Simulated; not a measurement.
# ZrS2: response to strain

ZrS2 is deformed so: equal xx and yy strain of -2 %. What stress and forces result, by LAPW, PAW and all-electron datasets made for the crystal?

Computed with an electronic-structure code (DFT PBEsol, scalar-relativistic, unless a step's input says otherwise).

### Step 1. The starting structure

It takes space group P-3m1 (No. 164, trigonal). Conventional cell: a = 3.630 Å, b = 3.630 Å, c = 5.850 Å, α = 90.00°, β = 90.00°, γ = 120.00°. Zr (site symmetry -3m) is surrounded by 6 S at 2.55 Å. S (site symmetry 3m) has 3 Zr at 2.55 Å as nearest neighbours.

As a file:

```
CELL_PARAMETERS angstrom
3.63000 0.00000 0.00000
-1.81500 3.14367 0.00000
0.00000 0.00000 5.85000
ATOMIC_POSITIONS crystal
Zr 0.00000 0.00000 0.00000
S 0.33333 0.66667 0.24920
S 0.66667 0.33333 0.75080
```

Atoms are numbered in the order of the input: Zr1, S2, S3.

### Step 2. After the deformation

Space group P-3m1 before, P-3m1 after.

### Step 3. All-electron LAPW

Contents of input.yaml:

```yaml
crystal:
  lattice:
    - [3.5573990598, 0.0, 0.0]
    - [-1.7786995299, 3.0807979571, 0.0]
    - [0.0, 0.0, 5.85]
  atoms:
    - { symbol: Zr, position: [0.0, 0.0, 0.0] }
    - { symbol: S, position: [0.3333333333, 0.6666666667, 0.2492] }
    - { symbol: S, position: [0.6666666667, 0.3333333333, 0.7508] }
kpoints:
  mp_grid: { grid: [10, 10, 5] }
  band_path:
    path:
      - [0.0, 0.0, 0.0]
      - [0.5, 0.0, 0.0]
      - [0.3333333333, 0.3333333333, 0.0]
      - [0.0, 0.0, 0.0]
      - [0.0, 0.0, 0.5]
      - [0.5, 0.0, 0.5]
      - [0.3333333333, 0.3333333333, 0.5]
      - [0.0, 0.0, 0.5]
      - [0.5, 0.0, 0.5]
    npoints: 5
scf:
  occupations: { method: fermi_dirac, width: 0.01 }
hamiltonian:
  xc: pbesol
  pseudopotentials: { kind: all_electron, lapw: { basis_error: 0.001 } }
output:
  forces: true
  stress: true
  eigenvalues: true
```

Command:

```bash
> dft run input.yaml --threads 1 --pin off --max-ram 6144MiB --backend cpu --events-out ev --progress --plain --runs-dir out
```

### Step 4. PAW with frozen cores

Contents of input.yaml:

```yaml
crystal:
  lattice:
    - [3.5573990598, 0.0, 0.0]
    - [-1.7786995299, 3.0807979571, 0.0]
    - [0.0, 0.0, 5.85]
  atoms:
    - { symbol: Zr, position: [0.0, 0.0, 0.0] }
    - { symbol: S, position: [0.3333333333, 0.6666666667, 0.2492] }
    - { symbol: S, position: [0.6666666667, 0.3333333333, 0.7508] }
kpoints:
  mp_grid: { grid: [10, 10, 5] }
scf:
  occupations: { method: fermi_dirac, width: 0.01 }
hamiltonian:
  xc: pbesol
  pseudopotentials: { kind: paw }
output:
  forces: true
  stress: true
  eigenvalues: true
  efg: { contact_densities: true }
```

### Step 5. All-electron PAW on datasets made for the crystal

input.yaml, as its differences from that of step 4:

```diff
@@ -15,3 +15,3 @@
   xc: pbesol
-  pseudopotentials: { kind: paw }
+  pseudopotentials: { kind: all_electron, datasets: crystal }
 output:
```

(Steps that only read results are left out.)

What does the calculation give? Wanted: pressure; largest shear or deviatoric stress.

As calculated:

| quantity | value |
| --- | --- |
| pressure | LAPW 4.10, PAW 4.07, crystal datasets 4.10 GPa |
| largest shear or deviatoric stress (LAPW) | 1.44 GPa |

**Reading.** The largest part of the stress beyond the pressure is 1.44 GPa in size, in the zz component; the atoms are carried along and not relaxed. No run of the undeformed cell stands beside it, so the pressure holds what the given cell had before the change. PAW: stress within 0.02 GPa of LAPW, forces within 2 meV/Å. Crystal datasets: stress within 0.01 GPa of LAPW, forces within 1 meV/Å.

Time and hardware: 3 timed runs behind this (inputs of 3 atoms) needed 3.2 to 14 s of wall time each, on one thread of Intel Xeon 6975P-C (Granite Rapids). The hosts were shared with other jobs. The program was a development build.
